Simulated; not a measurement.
# RbBiS2: the cell at several levels of theory, part 2 of 3

Plane waves.

## 3. Relaxing with r2SCAN

The cell of step 2 is the starting point.

Input file input.yaml:

```yaml
crystal:
  lattice:
    - [2.0968994404, 1.2106454563, 7.7385290597]
    - [-2.0968994404, 1.2106454563, 7.7385290597]
    - [0.0, -2.4212909127, 7.7385290597]
  atoms:
    - { symbol: Rb, position: [0.5, 0.5, 0.5] }
    - { symbol: Bi, position: [0.0, 0.0, 0.0] }
    - { symbol: S, position: [0.7338262808, 0.7338262808, 0.7338262808] }
    - { symbol: S, position: [0.2661737192, 0.2661737192, 0.2661737192] }
kpoints:
  mp_grid: { grid: [6, 6, 6] }
hamiltonian:
  xc: r2scan
scf:
  occupations: { method: fermi_dirac, width: 0.02 }
relax:
  f_tol: 0.005
  cell: {}
output:
  write_density: true
  write_potential: true
  elf: true
  volumetric_format: npy
```

Launch:

```console
$ dft run input.yaml --threads 2 --pin off --max-ram 2211MiB --backend cpu --events-out ev --progress --plain --runs-dir out
```

Log:

```text
Warning: RAYON_NUM_THREADS=2 ignored (pool sized by the plan → 2); use --threads N
basis.fft_grid_basis auto: the FFT boxes are laid along the combinations [[1, -1, 0], [0, 1, 0], [0, -1, 1]] of the cell's own vectors, 4.194, 8.108 and 4.194 Å long. The dense box has 32×60×32 points. Along the cell's own vectors, as sized, it would have 60×60×60, 3.52 times as many. Of the 12 symmetry operations that the crystal satisfies within crystal.symmetry.tolerance (time reversal apart; of a slab, those that keep its plane) the dense box along the cell's own vectors carries 12, and the one as laid loses 8 of those. basis.fft_grid_basis: typed keeps the cell's own vectors: state it where this run's energies or levels are differenced outside the engine with another run's, or held beside a run that keeps those vectors. Those combinations have planes normal to reciprocal vector 3, as the cell's own vectors have. Each planar average written beside output.write_density, output.write_potential has a row for each plane of the box: 32. The volumetric files lie along those combinations, not along the cell's own vectors: a cube or XSF file states them, and fields.json those of NumPy files.
Engine: dft, aarch64-unknown-linux-gnu
Pseudopotentials: kind: paw
Pseudopotential: Rb, paw, valence charge 9, recommended cutoff 500 eV (meta_gga), Rb.paw
Pseudopotential: Bi, paw, valence charge 15, recommended cutoff 500 eV (meta_gga), Bi.paw
Pseudopotential: S, paw, valence charge 6, recommended cutoff 500 eV (meta_gga), S.paw
Functional definition: r2SCAN
  parameter k0 = 0.174
  parameter k1 = 0.065
  parameter a1 = 4.9479
  exchange = r2scan_x(k0 = k0, k1 = k1, a1 = a1)
  correlation = r2scan_c
Crystal: 4 atoms, lattice volume = 117.870 Å³
Basis set: ecut = 500 eV, 3005 PW (Γ), FFT grids on a1−a2, a2, −a2+a3, exchange–correlation on 128×240×128 points (64 copies of the dense FFT grid, shifted against one another)
Bands: 22, of which v1, the nominal top of the filled ones, is band 18 counted from 1 (17 counted from 0)
Symmetry: 12 space group operations
Space group: R-3m (ITA 166), of the structure as read, at distance tolerance 4.9e-5 Å
k-points: 32 of 216
Non-local potential: Rb, projectors of the file, l = 0: 3, l = 1: 2, l = 2: 2
Non-local potential: Bi, projectors of the file, l = 0: 2, l = 1: 2, l = 2: 2, l = 3: 2
Non-local potential: S, projectors of the file, l = 0: 2, l = 1: 2, l = 2: 2
PAW form: soft (Blöchl's): semilocal exchange-correlation on the pseudo side does not see the compensation charge
PAW frozen core: Rb, regenerated for the run's functional (the file was generated under x = pbe(κ = 0.804, μ = 0.2195149727645171), c = pbe(β = 0.06672455060314922))
PAW frozen core: Bi, regenerated for the run's functional (the file was generated under x = pbe(κ = 0.804, μ = 0.2195149727645171), c = pbe(β = 0.06672455060314922))
PAW frozen core: S, regenerated for the run's functional (the file was generated under x = pbe(κ = 0.804, μ = 0.2195149727645171), c = pbe(β = 0.06672455060314922))
PAW one-centre angular grid: Rb, 302 points (default); XC on 160 Gauss nodes
PAW one-centre angular grid: Bi, 590 points (default); XC on 160 Gauss nodes
PAW one-centre angular grid: S, 302 points (default); XC on 160 Gauss nodes
Initial density: superposition of atomic densities (neutral atoms: chi_scale 0, normalization atom), corrected by the library's trained network
Initial wavefunctions: pseudopotential atomic-orbital guess
Functional: x = r2scan, c = r2scan; τ floored in thin density (d = 2e-4 eV/Å³)
SCF iter   1: F=—  HF=-17504.288883 eV  |F-HF|=—  |Δ(HF+E_count)|=         —  Δρ=4.04e-3  dr2=1.30e-2  dr2_τ=9.63e-3  ethr=1.77e-3  ⟨swp⟩=7.4  Hψ=4005  notcnv=0
preconditioner: auto → Resta (q_TF=auto, 2.239 Å⁻¹)  ε∞=3.6  [insulator: Δε(μ)=1.668 eV  Ē_g=10.352 eV  σ=0.020 eV  W_gap=1.00  n_scr=28 (ndim 8)  ℏωp=16.8 eV  f_vac=0.038  D(μ)=0.00/eV (n_scr^D=0)  ε∞_Penn≈3.6]
SCF iter   2: F=—  HF=-17504.314085 eV  |F-HF|=—  |Δ(HF+E_count)|=   2.52e-2  Δρ=2.35e-3  dr2=4.65e-3  dr2_τ=1.77e-4  ethr=3.62e-5  ⟨swp⟩=3.1  Hψ=1490  notcnv=0
SCF iter   3: F=—  HF=-17504.314274 eV  |F-HF|=—  |Δ(HF+E_count)|=   1.89e-4  Δρ=3.52e-4  dr2=2.90e-4  dr2_τ=2.26e-5  ethr=1.29e-5  ⟨swp⟩=2.2  Hψ=1135  notcnv=0
SCF iter   4: F=—  HF=-17504.314254 eV  |F-HF|=—  |Δ(HF+E_count)|=   1.98e-5  Δρ=1.04e-4  dr2=1.08e-5  dr2_τ=9.99e-7  ethr=8.04e-7  ⟨swp⟩=2.0  Hψ=889  notcnv=0
SCF iter   5: F=—  HF=-17504.314258 eV  |F-HF|=—  |Δ(HF+E_count)|=   3.87e-6  Δρ=2.41e-5  dr2=6.09e-7  dr2_τ=5.40e-8  ethr=3.00e-8  ⟨swp⟩=2.0  Hψ=1208  notcnv=0
SCF iter   6: F=-17504.314258 eV  HF=-17504.314258 eV  |F-HF|=2.19e-8  |Δ(HF+E_count)|=   7.30e-7  Δρ=4.15e-6  dr2=2.04e-8  dr2_τ=9.60e-10  ethr=2.78e-10  ⟨swp⟩=9.9  Hψ=5292  notcnv=0
SCF 1 converged in 6 iterations: F = -17504.314258 eV  dr2 = 2.04e-8
relax step   1: F+E_penalty+E_count = -17504.31425836 eV  Δ(F+E_penalty+E_count) = +0.000e0 eV  max|allowed force component| = 7.602e-2 eV/Å  Δτ_max = 0.0000 Å  P = -0.948 GPa  Ω = 117.870 Å³  (6 SCF iters, dr2 threshold 1.00e-7 eV, accepted)
Crystal: 4 atoms, lattice volume = 114.948 Å³
Basis set: ecut = 500 eV, 2921 PW (Γ), FFT grids on a1−a2, a2, −a2+a3, exchange–correlation on 128×240×128 points (64 copies of the dense FFT grid, shifted against one another)
Initial density: handed on by an earlier stage of this run
Initial wavefunctions: those handed on with the density
iter 1 solved again at ethr=7.15e-6 eV; its pass at ethr=3.10e-3 eV (dr2=2.57e-3 eV) is discarded
SCF iter   1: F=—  HF=-17504.298465 eV  |F-HF|=—  |Δ(HF+E_count)|=         —  Δρ=9.03e-4  dr2=2.48e-3  dr2_τ=7.76e-3  ethr=7.15e-6  ⟨swp⟩=2.1  Hψ=4777  notcnv=0
preconditioner: auto → Resta (q_TF=auto, 2.248 Å⁻¹)  ε∞=3.6  [insulator: Δε(μ)=1.648 eV  Ē_g=10.488 eV  σ=0.020 eV  W_gap=1.00  n_scr=28 (ndim 8)  ℏωp=17.0 eV  f_vac=0.035  D(μ)=0.00/eV (n_scr^D=0)  ε∞_Penn≈3.6]
SCF iter   2: F=—  HF=-17504.318421 eV  |F-HF|=—  |Δ(HF+E_count)|=   2.00e-2  Δρ=5.50e-4  dr2=1.30e-3  dr2_τ=9.32e-6  ethr=6.88e-6  ⟨swp⟩=3.0  Hψ=1446  notcnv=0
SCF iter   3: F=—  HF=-17504.318314 eV  |F-HF|=—  |Δ(HF+E_count)|=   1.06e-4  Δρ=3.08e-4  dr2=2.25e-4  dr2_τ=1.88e-5  ethr=3.60e-6  ⟨swp⟩=2.0  Hψ=1053  notcnv=0
SCF iter   4: F=—  HF=-17504.318291 eV  |F-HF|=—  |Δ(HF+E_count)|=   2.29e-5  Δρ=1.07e-4  dr2=1.73e-5  dr2_τ=5.69e-7  ethr=6.24e-7  ⟨swp⟩=2.0  Hψ=916  notcnv=0
SCF iter   5: F=—  HF=-17504.318297 eV  |F-HF|=—  |Δ(HF+E_count)|=   5.56e-6  Δρ=2.33e-5  dr2=7.68e-7  dr2_τ=6.14e-8  ethr=4.81e-8  ⟨swp⟩=2.0  Hψ=1022  notcnv=0
SCF iter   6: F=-17504.318297 eV  HF=-17504.318297 eV  |F-HF|=2.33e-8  |Δ(HF+E_count)|=   4.03e-7  Δρ=7.01e-6  dr2=1.04e-7  dr2_τ=2.45e-9  ethr=1.11e-9  ⟨swp⟩=9.7  Hψ=5358  notcnv=0
SCF 2 converged in 6 iterations: F = -17504.318297 eV  dr2 = 1.04e-7
relax step   2: F+E_penalty+E_count = -17504.31829721 eV  Δ(F+E_penalty+E_count) = -4.039e-3 eV  max|allowed force component| = 1.569e-1 eV/Å  Δτ_max = 0.0152 Å  P = +0.494 GPa  Ω = 114.948 Å³  energy of the carried Pulay correction = +4.522e-4 eV  (6 SCF iters, dr2 threshold 4.00e-7 eV, accepted)
Crystal: 4 atoms, lattice volume = 115.208 Å³
iter 1 solved again at ethr=1.76e-6 eV; its pass at ethr=3.10e-3 eV (dr2=6.33e-4 eV) is discarded
SCF iter   1: F=—  HF=-17504.321142 eV  |F-HF|=—  |Δ(HF+E_count)|=         —  Δρ=6.41e-4  dr2=6.06e-4  dr2_τ=4.10e-3  ethr=1.76e-6  ⟨swp⟩=2.0  Hψ=4178  notcnv=0
preconditioner: auto → Resta (q_TF=auto, 2.247 Å⁻¹)  ε∞=3.6  [insulator: Δε(μ)=1.723 eV  Ē_g=10.414 eV  σ=0.020 eV  W_gap=1.00  n_scr=28 (ndim 8)  ℏωp=16.9 eV  f_vac=0.035  D(μ)=0.00/eV (n_scr^D=0)  ε∞_Penn≈3.6]
SCF iter   2: F=—  HF=-17504.321508 eV  |F-HF|=—  |Δ(HF+E_count)|=   3.66e-4  Δρ=3.47e-4  dr2=1.73e-4  dr2_τ=2.52e-6  ethr=1.68e-6  ⟨swp⟩=2.0  Hψ=1216  notcnv=0
SCF iter   3: F=—  HF=-17504.321489 eV  |F-HF|=—  |Δ(HF+E_count)|=   1.91e-5  Δρ=1.25e-4  dr2=3.08e-5  dr2_τ=3.10e-6  ethr=4.80e-7  ⟨swp⟩=2.0  Hψ=1078  notcnv=0
SCF iter   4: F=—  HF=-17504.321486 eV  |F-HF|=—  |Δ(HF+E_count)|=   2.89e-6  Δρ=5.01e-5  dr2=3.41e-6  dr2_τ=9.87e-8  ethr=8.54e-8  ⟨swp⟩=2.7  Hψ=1022  notcnv=0
SCF iter   5: F=-17504.321488 eV  HF=-17504.321488 eV  |F-HF|=4.12e-8  |Δ(HF+E_count)|=   1.51e-6  Δρ=9.35e-6  dr2=1.25e-7  dr2_τ=3.60e-9  ethr=1.11e-9  ⟨swp⟩=8.0  Hψ=5666  notcnv=0
SCF 3 converged in 5 iterations: F = -17504.321488 eV  dr2 = 1.25e-7
relax step   3: F+E_penalty+E_count = -17504.32148796 eV  Δ(F+E_penalty+E_count) = -3.191e-3 eV  max|allowed force component| = 4.056e-2 eV/Å  Δτ_max = 0.0244 Å  P = +0.037 GPa  Ω = 115.208 Å³  energy of the carried Pulay correction = +4.115e-4 eV  (5 SCF iters, dr2 threshold 4.00e-7 eV, accepted)
Crystal: 4 atoms, lattice volume = 115.524 Å³
Basis set: ecut = 500 eV, 2945 PW (Γ), FFT grids on a1−a2, a2, −a2+a3, exchange–correlation on 128×240×128 points (64 copies of the dense FFT grid, shifted against one another)
iter 1 solved again at ethr=3.48e-7 eV; its pass at ethr=3.10e-3 eV (dr2=1.25e-4 eV) is discarded
SCF iter   1: F=—  HF=-17504.321549 eV  |F-HF|=—  |Δ(HF+E_count)|=         —  Δρ=1.92e-4  dr2=1.23e-4  dr2_τ=4.17e-4  ethr=3.48e-7  ⟨swp⟩=3.8  Hψ=4546  notcnv=0
preconditioner: auto → Resta (q_TF=auto, 2.246 Å⁻¹)  ε∞=3.6  [insulator: Δε(μ)=1.697 eV  Ē_g=10.413 eV  σ=0.020 eV  W_gap=1.00  n_scr=28 (ndim 8)  ℏωp=16.9 eV  f_vac=0.035  D(μ)=0.00/eV (n_scr^D=0)  ε∞_Penn≈3.6]
SCF iter   2: F=—  HF=-17504.321800 eV  |F-HF|=—  |Δ(HF+E_count)|=   2.51e-4  Δρ=1.23e-4  dr2=5.28e-5  dr2_τ=5.22e-7  ethr=3.42e-7  ⟨swp⟩=2.0  Hψ=1406  notcnv=0
SCF iter   3: F=—  HF=-17504.321798 eV  |F-HF|=—  |Δ(HF+E_count)|=   2.72e-6  Δρ=6.49e-5  dr2=1.63e-5  dr2_τ=3.88e-7  ethr=1.47e-7  ⟨swp⟩=2.0  Hψ=913  notcnv=0
SCF iter   4: F=—  HF=-17504.321796 eV  |F-HF|=—  |Δ(HF+E_count)|=   1.25e-6  Δρ=2.95e-5  dr2=2.15e-6  dr2_τ=2.28e-8  ethr=4.52e-8  ⟨swp⟩=2.0  Hψ=822  notcnv=0
SCF iter   5: F=-17504.321796 eV  HF=-17504.321796 eV  |F-HF|=1.48e-9  |Δ(HF+E_count)|=   1.27e-8  Δρ=5.24e-6  dr2=3.72e-8  dr2_τ=2.58e-9  ethr=2.86e-10  ⟨swp⟩=8.1  Hψ=5314  notcnv=0
SCF 4 converged in 5 iterations: F = -17504.321796 eV  dr2 = 3.72e-8
relax step   4: F+E_penalty+E_count = -17504.32179631 eV  Δ(F+E_penalty+E_count) = -3.084e-4 eV  max|allowed force component| = 1.110e-4 eV/Å  Δτ_max = 0.0070 Å  P = -0.006 GPa  Ω = 115.524 Å³  energy of the carried Pulay correction = +3.622e-4 eV  (5 SCF iters, dr2 threshold 1.03e-7 eV, accepted)
Initial wavefunctions: pseudopotential atomic-orbital guess (no wavefunctions were taken with the density)
iter 1 solved again at ethr=4.49e-8 eV; its pass at ethr=3.10e-3 eV (dr2=1.62e-5 eV) is discarded
SCF iter   1: F=—  HF=-17504.321455 eV  |F-HF|=—  |Δ(HF+E_count)|=         —  Δρ=2.30e-5  dr2=9.21e-8  dr2_τ=4.67e-7  ethr=4.49e-8  ⟨swp⟩=4.1  Hψ=6225  notcnv=0
preconditioner: auto → Resta (q_TF=auto, 2.246 Å⁻¹)  ε∞=3.6  [insulator: Δε(μ)=1.697 eV  Ē_g=10.416 eV  σ=0.020 eV  W_gap=1.00  n_scr=28 (ndim 8)  ℏωp=16.9 eV  f_vac=0.035  D(μ)=0.00/eV (n_scr^D=0)  ε∞_Penn≈3.6]
SCF iter   2: F=—  HF=-17504.321452 eV  |F-HF|=—  |Δ(HF+E_count)|=   2.78e-6  Δρ=1.21e-5  dr2=2.57e-8  dr2_τ=2.52e-8  ethr=2.56e-10  ⟨swp⟩=2.2  Hψ=1237  notcnv=0
SCF iter   3: F=—  HF=-17504.321452 eV  |F-HF|=—  |Δ(HF+E_count)|=   1.00e-7  Δρ=9.82e-7  dr2=1.07e-9  dr2_τ=1.67e-10  ethr=7.14e-11  ⟨swp⟩=2.0  Hψ=1280  notcnv=0
SCF iter   4: F=—  HF=-17504.321452 eV  |F-HF|=—  |Δ(HF+E_count)|=  8.29e-10  Δρ=3.08e-7  dr2=1.14e-10  dr2_τ=1.15e-11  ethr=2.96e-12  ⟨swp⟩=2.0  Hψ=1031  notcnv=0
SCF iter   5: F=-17504.321452 eV  HF=-17504.321452 eV  |F-HF|=0.00e0  |Δ(HF+E_count)|=  1.02e-10  Δρ=9.28e-8  dr2=7.85e-12  dr2_τ=1.03e-12  ethr=1.00e-12  ⟨swp⟩=7.4  Hψ=3843  notcnv=0
SCF 5 converged in 5 iterations: F = -17504.321452 eV  dr2 = 7.85e-12
relax step   5: F+E_penalty+E_count = -17504.32145227 eV  Δ(F+E_penalty+E_count) = +3.440e-4 eV  max|allowed force component| = 1.768e-4 eV/Å  Δτ_max = 0.0000 Å  P = -0.007 GPa  Ω = 115.524 Å³  stress off target by 1.26e-2 GPa  SCF on the basis re-selected at this cell (its energy is not comparable with the rows above)  (5 SCF iters)
basis re-selected at this cell: Δ(F+E_penalty+E_count) = +3.440e-4 eV, ΔP = -0.002 GPa vs the last step (what re-selecting the basis moved, of the pressure what is left beyond the Pulay correction that the steps carried, after the strain that the cell walked since its last selection, with what the two solves' SCF thresholds leave and, on support functions, any second-order correction that the steps lacked; it is no measure of the basis error at this ecutwfc). This SCF's stress stands 1.26e-2 GPa from its target on what of the cell is left free (relax.cell.stress_tol is 5.00e-2 GPa) and its largest allowed force component is 1.77e-4 eV/Å (relax.f_tol is 5.00e-3 eV/Å): within both
SCF converged after 5 iterations
Free energy (F): -17504.321452 eV
Harris-Foulkes:  -17504.321452 eV  (|F-HF|=0.00e0)
Internal energy: -17504.321452 eV  (E = F + TS)
E sigma→0 (E₀):  -17504.321452 eV
Fermi energy:    6.567223 eV
--- Per-component energies (eV) ---
  E_band       = -228.791554
  E_kinetic    = 706.067576
  E_local      = -2630.810206  (includes V_loc(G=0)·N_el)
  E_nonlocal   = 792.684854
  E_hartree    = 858.106504
  E_xc         = -450.813488
  E_vxc        = -498.422260  (∫ρ·V_xc dr)
  E_paw        = -14541.414109  (= ΣΔE_a)
  E_vpaw       = -342.312579  (= ΣTr[D̂ρ^β])
  E_aug_tail   = -0.000265  (compensation charges beyond the density's cutoff)
  E_vtau       = 27.788255  (kinetic-family band-sum trace: ∫τ·v_τ [+ j·A + Jᵃ·Aᵃ] dr)
  E_ewald      = -2238.651405
  E_core_change = 0.509086  (= ΣΔE_core)
  E_smearing   = -0.000000  (= −TS)
  E_closure    = 0.000000  (closes the sum)
  Σ components = -17504.321452   (vs F -17504.321452, Δ=0.00e0)
--- Forces (eV/Å), atoms counted from 1 ---
  atom   1  Rb    -0.00000000    -0.00000000     0.00000000
  atom   2  Bi    -0.00000000     0.00000000    -0.00000000
  atom   3  S      0.00000000    -0.00000000     0.00017676
  atom   4  S     -0.00000000     0.00000000    -0.00017676
  max |Σ_I F_I| component: 6.78e-32 eV/Å
--- Stress (GPa, compression-positive) ---
       -0.012648       0.000000      -0.000000
        0.000000      -0.012648      -0.000000
       -0.000000      -0.000000       0.003819
  P = ⅓ Tr σ = -0.0072 GPa (-0.072 kbar)
--- Band table (eV; the first three rows and the last of 32) ---
  k-point 0: bands = ["-21.1890", "-17.3977", "-17.3784", "-17.3784", "-17.3745", "-17.3745", "-7.8142", "-6.3241", "-4.6034", "-4.6034", "-4.3275", "-2.2403", "4.3993", "4.3993", "4.6912", "4.7658", "4.8599", "4.8599", "7.5396", "8.9964", "8.9964", "10.3368"]
  k-point 1: bands = ["-21.1798", "-17.3948", "-17.3823", "-17.3770", "-17.3757", "-17.3717", "-7.5785", "-6.1862", "-4.7306", "-4.6308", "-4.3725", "-2.5354", "3.2528", "3.9081", "4.0201", "4.7312", "4.9972", "5.5846", "8.2319", "9.0069", "9.3422", "10.8730"]
  k-point 2: bands = ["-21.1611", "-17.3977", "-17.3881", "-17.3776", "-17.3749", "-17.3584", "-6.9254", "-5.9603", "-4.8888", "-4.6849", "-4.5173", "-3.3638", "2.2321", "3.3076", "3.3688", "4.6778", "4.9838", "5.4131", "8.5946", "9.8139", "10.3701", "10.8788"]
  k-point 31: bands = ["-21.1890", "-17.3977", "-17.3784", "-17.3784", "-17.3745", "-17.3745", "-7.8838", "-6.0330", "-4.7185", "-4.6034", "-4.6034", "-2.0210", "4.1494", "4.3443", "4.3443", "4.9464", "4.9464", "5.3155", "7.3876", "8.8442", "8.8442", "10.3888"]
--- Relaxed structure (4 steps of the walk, 4 accepted, 1 SCFs on fresh bases) ---
  F+E_penalty+E_count = -17504.32145227 eV   max|allowed force component| = 1.768e-4 eV/Å   (the final SCF, on the basis selected at the relaxed cell)
  cell:  # Å, volume = 115.5244 Å³
    - [2.079761360865987, 1.2007507815295544, 7.710029713650441]
    - [-2.079761360865987, 1.2007507815295544, 7.710029713650441]
    - [-6.029039202795744e-34, -2.401501563108926, 7.710029713642682]
  atoms:
    - { symbol: Rb, position: [0.5, 0.5, 0.5] }
    - { symbol: Bi, position: [-1.3076413099345417e-19, -1.3076413099345417e-19, -1.3076413099107966e-19] }
    - { symbol: S, position: [0.7339219215515077, 0.7339219215515077, 0.7339219215515077] }
    - { symbol: S, position: [0.2660780784484923, 0.2660780784484923, 0.2660780784484923] }
```

Run time: 70 s. Hardware: 2 threads of Arm Neoverse N1, shared host; peak memory 0.7 GiB.

Ionic steps:

```tsv
step	energy change (meV/atom)	largest force (eV/Å)	pressure (GPa)	volume (Å³/atom)
1	0.0	0.0760	-0.95	29.468
2	-1.0	0.1569	0.49	28.737
3	-1.8	0.0406	0.04	28.802
4	-1.9	0.0001	-0.01	28.881
5	-1.8	0.0002	-0.01	28.881
```

Step 5 solves the same cell on a plane-wave basis chosen anew, so the energy can jump there without a move.

The table lists every geometry solved, with passes on a fresh basis, whose energies don't compare exactly with the rows above.

```
                       before   after   change
                a (Å)   4.194   4.160  -0.82 %
                c (Å)  23.216  23.130  -0.37 %
     volume (Å³/atom)  29.468  28.881  -1.99 %
shortest distance (Å)   2.880   2.861  -0.64 %
          space group    R-3m    R-3m     same
```

Axes a, b and c in the maps are those of this run's conventional cell (a, b, c = 4.160, 4.160, 23.130 Å).

Density in a lattice plane of the grid's cell (edges 4.16 and 23.13 Å, at 0.000 of the third edge), which holds Rb and Bi and S.

Ten even steps from '0' (0.01 e/Å³) to '9' (8.17 e/Å³):
```
000000
000000
000000
000000
110001
100000
000000
000000
000000
120002
000000
000000
000000
100000
110001
000000
000000
000000
000000
930003
```
Columns run along the first of these edges and rows up along the second, over one cell in 6 and 20 even steps from the bottom left corner. Atoms in the plane (fractional): Rb at (0.00, 0.50), Bi at (0.00, 0.00), S at (0.00, 0.73), S at (0.00, 0.27).

ELF in the same plane.

Values, 12 rows by 6 columns:
```
0.04 0.11 0.58 0.73 0.58 0.11
0.03 0.02 0.36 0.68 0.36 0.02
0.38 0.86 0.58 0.03 0.58 0.86
0.37 0.16 0.20 0.31 0.20 0.17
0.01 0.07 0.58 0.75 0.58 0.07
0.00 0.85 0.38 0.01 0.38 0.85
0.01 0.07 0.58 0.75 0.58 0.07
0.37 0.17 0.20 0.31 0.20 0.16
0.38 0.86 0.58 0.03 0.58 0.86
0.03 0.02 0.36 0.68 0.36 0.02
0.04 0.11 0.58 0.73 0.58 0.11
0.56 0.39 0.21 0.06 0.21 0.39
```
Columns run along the first of these edges and rows up along the second, over one cell in 6 and 12 even steps from the bottom left corner. Atoms in the plane (fractional): Rb at (0.00, 0.50), Bi at (0.00, 0.00), S at (0.00, 0.73), S at (0.00, 0.27).

Both are smooth fields of the valence electrons: close to the nuclei they are not physical.

Outside the cores ELF peaks at 0.90 in the shell around S, 0.9 Å from S; 0.89 beside S, off the lines to its neighbours, 1.0 Å from S.

[end of part 2 of 3]
